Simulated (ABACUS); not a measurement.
NbW: equation of state with PBE

Crystal: NbW.

```
CELL_PARAMETERS angstrom
1.61743 -2.27363 0.00000
1.61743 2.27363 0.00000
0.00000 0.00000 4.59849
ATOMIC_POSITIONS crystal
W 0.50000 0.50000 0.50000
Nb 0.00000 0.00000 0.00000
```

The cell comes from a database or a generator and needn't be the stable form of this composition.

* Program: ABACUS 3.10.1
* Task: equation of state
* Functional: PBE
* Potentials or basis: PseudoDojo NC SR 0.4.1 PBE standard
* Cutoff: 1116 eV
* Density cutoff: 4463 eV
* Basis: plane waves
* k mesh: 10 × 10 × 6
* Occupations: fermi-dirac, width 0.05 eV
* Spin: no spin polarisation

```yaml
Equilibrium_volume: 16.96 Å³/atom
Bulk_modulus_at_fixed_shape_and_positions: 233 GPa
Pressure_derivative_of_the_bulk_modulus: 4.1
```

Energy against volume, from the lowest point:
```
volume (Å³/atom)  energy (meV/atom)
          15.896              54.01
          16.234              24.16
          16.572               6.56
          16.911               0.00
          17.249               3.41
          17.587              15.82
          17.925              36.36
```

All runs of the series together: 3.5 min on 4 threads of Intel(R) Xeon(R) Platinum 8375C CPU @ 2.90GHz (Ice Lake), on a shared host.

Caveat: the cell was scaled at fixed shape and fractional positions, which overstates the stiffness of a crystal with free parameters, most of all of layers and chains. Spin-orbit coupling is left out, which matters for the levels of W.
